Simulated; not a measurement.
Runs of the program on LuNiC2. It takes space group Amm2 (No. 38, orthorhombic). Conventional cell: a = 3.448 Å, b = 4.457 Å, c = 5.914 Å, α = 90.00°, β = 90.00°, γ = 90.00°. Lu (site symmetry mm2) is surrounded by 8 C at 2.56 to 2.60 Å and 6 Ni at 2.88 to 2.89 Å. Around Ni (site symmetry mm2) lie 4 C at 1.91 to 1.96 Å. C (site symmetry m) has 1 C at 1.37 Å as nearest neighbours. The cell is a database's computed one.

```tsv
task	spin	cell	k mesh	smearing	points for each segment of the path	gap on the mesh (eV)	pressure (GPa)	moment (μB)	largest force (eV/Å)
relaxation of cell and atoms	collinear, ferromagnetic start	relaxed	8 × 8 × 8	fermi-dirac 0.05 eV	-	-	0.0	0.00	-
single point	collinear, ferromagnetic start	as given	8 × 8 × 8	gaussian 0.011 eV	-	none	4.3	0.00	0.07
band structure	collinear, ferromagnetic start	as given	8 × 8 × 8	fermi-dirac 0.05 eV	14	none	4.3	0.00	0.07
band structure	non-collinear, ferromagnetic start, SOC	as given	6 × 6 × 6	fermi-dirac 0.05 eV	14	none	(a)	0.00	0.04
```

Alike in all rows: level PBE; potentials or basis built-in PAW; cutoff (eV) 420.

Question: Estimate the missing entries.

Answer: (a) 4.0.

Caveats: the starting moments weren't kept; spin-orbit coupling is left out, which moves the levels of the heavy elements (some runs); the plane-wave basis is chosen anew once the cell has moved, so the energies of steps on either side of that aren't comparable (some runs); the thresholds are loose for stress (some runs).

A k mesh can miss the band edges, and rows without SOC leave out spin-orbit coupling on Lu.

A gap of «none» marks a metal or a gap under the smearing width.

Wall time of the runs with 4 atoms in the input: PBE single point, 51 s on one thread; PBE band structure, 77 s on one thread; PBE cell relaxation, 2.8 min on 2 threads; PBE band structure with spin-orbit coupling, 4.1 min on 2 threads. They ran on AMD EPYC 7R13 (Zen 3) or Intel Xeon at 2.3 GHz. Each time covers all that its run computed. The hosts were shared, and the program was a development build.
